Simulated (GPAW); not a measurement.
Here is a GPAW 26.7.0 calculation.

The input run.py:

```python
from ase import Atoms
from ase.dft.bandgap import bandgap
from ase.io import write
from ase.units import GPa
from gpaw import GPAW, PW

atoms = Atoms(['Nd', 'Nd', 'O', 'O', 'O'],
              cell=[[3.8471623259, 0.0, 0.0],
                    [-1.923581163, 3.3317403067, 0.0],
                    [0.0, 0.0, 6.02041543]],
              scaled_positions=[[0.3333333333, 0.6666666667, 0.24786006],
                                [0.6666666667, 0.3333333333, 0.75213994],
                                [0.0, 0.0, 0.0],
                                [0.3333333333, 0.6666666667, 0.64516284],
                                [0.6666666667, 0.3333333333, 0.35483716]],
              pbc=True)
atoms.set_initial_magnetic_moments([3.0, 3.0, 0.0, 0.0, 0.0])

calc = GPAW(mode=PW(800),
            xc='LDA',
            kpts={'size': (5, 5, 3), 'gamma': True},
            occupations={'name': 'fermi-dirac', 'width': 0.05},
            nbands=46,
            convergence={'density': 1e-05, 'energy': 1e-05},
            maxiter=150,
            txt='gpaw.txt')
atoms.calc = calc
energy = atoms.get_potential_energy()
forces = atoms.get_forces()
stress = atoms.get_stress()
calc.write('gs.gpw')
write('result.traj', atoms)
print(f'Energy: {energy:.6f} eV')
print('Forces (eV/A):')
print(forces.round(4))
print('Stress (GPa):', (stress / GPa).round(3))
print('Moments:', calc.get_magnetic_moments().round(3))
print('Fermi level:', round(calc.get_fermi_level(), 4), 'eV')
print(f'Gap: {bandgap(calc)[0]:.4f} eV, direct: {bandgap(calc, direct=True)[0]:.4f} eV')

path = atoms.cell.bandpath('GMKGALHA,LM,KH', npoints=100, eps=1e-4)
bs_calc = calc.fixed_density(kpts=path, symmetry='off', nbands=66,
                             convergence={'bands': 'CBM+6.0', 'eigenstates': 1e-6}, txt='bands.txt')
bs = bs_calc.band_structure()
bs.write('bs.json')
print(f'Gap on the path: {bandgap(bs_calc)[0]:.4f} eV')
```

Potentials or basis: the program's PAW data sets (release 1.2.1) made for this functional, pw.

The run is started by

```sh
$ OMP_NUM_THREADS=1 python run.py
```

Problem. Predict the largest force.

Solution. 0.253 eV/Å.

Problem. What does it give for the band gap along the path?

Solution. None (metal or under the smearing width).

Problem. Predict the site moments.

Solution. Nd +2.96; O -0.07 μB.

Problem. Estimate the pressure.

Solution. -12.7 GPa.

Stress tensor (GPa, compression positive):
```
-13.41   0.00   0.00
  0.00 -13.41   0.00
  0.00   0.00 -11.33
```

Caveat: the k mesh is coarse (spacing up to 0.38 Å⁻¹), so the values aren't converged; one-centre terms of the f shell are cut off; the magnetic or orbital state may not be the lowest; spin-orbit coupling is left out, which moves the levels of the heavy elements; without U or exact exchange the f levels are misplaced, which can close gaps and shift moments and volumes. The state reached can hang on the start; a lower one may exist.

Run time: the LDA band structure behind this (5 atoms in its input) took 11 min (wall time) on one thread of Arm Neoverse V2. The host was shared with other jobs, which can slow a run.
